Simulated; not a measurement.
The system is La3InN.

```
CELL_PARAMETERS angstrom
5.12750 0.00000 0.00000
0.00000 5.12750 0.00000
0.00000 0.00000 5.12750
ATOMIC_POSITIONS crystal
La 0.50000 0.00000 0.50000
La 0.00000 0.50000 0.50000
La 0.50000 0.50000 0.00000
In 0.00000 0.00000 0.00000
N 0.50000 0.50000 0.50000
```

```yaml
Program: an electronic-structure code
Task: single point
Functional: PBE
Potentials_or_basis: built-in PAW
Cutoff: "420 eV (not typed: the program's choice for these potentials)"
k_mesh: 5 × 5 × 5
Occupations: fermi-dirac, width 0.05 eV
Spin: no spin polarisation
```

On this cell: pressure 0.6 GPa; largest force zero by symmetry; band gap on the k mesh none (metal or under the smearing width).

The same run follows on a disturbed copy (atoms moved at random, drawn with an rms of 0.05 Å):

```xyz
5
Lattice="5.1275 0.0000 0.0000 0.0000 5.1275 0.0000 0.0000 0.0000 5.1275" Properties=species:S:1:pos:R:3 pbc="T T T"
La    2.5709   -0.0125    2.5609
La    0.0157    2.5590    2.5426
La    2.5629    2.5724    0.0196
In    0.0241    0.0343    0.0202
N     2.5716    2.5498    2.5548
```

What does the disturbed cell give?

The energy (extrapolated to zero smearing) moves by +1.6 meV/atom; pressure 0.7 GPa; largest force 0.209 eV/Å; band gap on the k mesh none (metal or under the smearing width).

Forces on the atoms (eV/Å):
```
La   0.041  0.089  0.078
La  -0.068 -0.006  0.134
La   0.065 -0.047 -0.193
In  -0.044 -0.091 -0.063
N    0.006  0.055  0.044
```

Timing: of two timed runs behind this (PBE single point; inputs of 5 atoms), the shorter needed 1.9 s of wall time and the longer 12 s, on 2 threads of Arm Neoverse V2. Launch command: `dft run input.yaml --threads 2 --pin off --max-ram 5120MiB --backend cpu --events-out ev --progress --plain --runs-dir out`. The hosts were shared with other jobs. The program was a development build.
